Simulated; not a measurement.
Crystal: TlCl.

```
Tl Cl
1.0
     3.83400    0.00000    0.00000
     0.00000    3.83400    0.00000
     0.00000    0.00000    3.83400
Tl Cl
1 1
Direct
  0.00000 0.00000 0.00000
  0.50000 0.50000 0.50000
```

```yaml
Program: an electronic-structure code
Task: relaxation of cell and atoms
Functional: RPBE
Dispersion: D4
Potentials_or_basis: all-electron LAPW, scalar-relativistic
Basis_error_allowed: 0.001 eV/atom
k_mesh: 7 × 7 × 7
Occupations: fermi-dirac, width 0.05 eV
Spin: no spin polarisation
```

At the start: volume 28.18 Å³/atom.

Where does the relaxation end?

Over 10 steps the energy falls by 164.8 meV/atom and the volume is 31.02 Å³/atom (+10.1 %); space group Pm-3m (No. 221, to 0.05 Å).

Step by step:
```csv
step,energy change (eV),largest force (eV/Å),volume (Å³)
1,0.0000,0.0000,56.36
2,-0.1116,0.0000,59.25
3,-0.2191,0.0000,68.19
4,-0.2446,0.0000,66.85
5,-0.3198,0.0000,63.09
6,-0.3276,0.0000,62.48
7,-0.3290,0.0000,61.83
8,-0.3297,0.0000,62.07
9,-0.3297,0.0000,62.05
10,-0.3297,0.0000,62.05
```

Final structure:
```yaml
crystal:
  lattice:
    - [3.95889, 0.00000, 0.00000]
    - [0.00000, 3.95889, 0.00000]
    - [0.00000, 0.00000, 3.95889]
  atoms:
    - { symbol: Tl, position: [0.00000, 0.00000, 0.00000] }
    - { symbol: Cl, position: [0.50000, 0.50000, 0.50000] }
```

Caveat: the volume moved by +10 % from the deposited cell, more than functionals usually miss.

The RPBE+D4 cell relaxation behind this (2 atoms in its input) took 61 s of wall time on one thread of Intel Xeon at 2.5 GHz (Skylake/Cascade Lake), with a peak memory of 0.3 GiB. Command: `dft run input.yaml --threads 1 --pin off --max-ram 3072MiB --backend cpu --events-out ev --progress --plain --runs-dir out`. The host was shared, so the time is rough. The program was a development build.
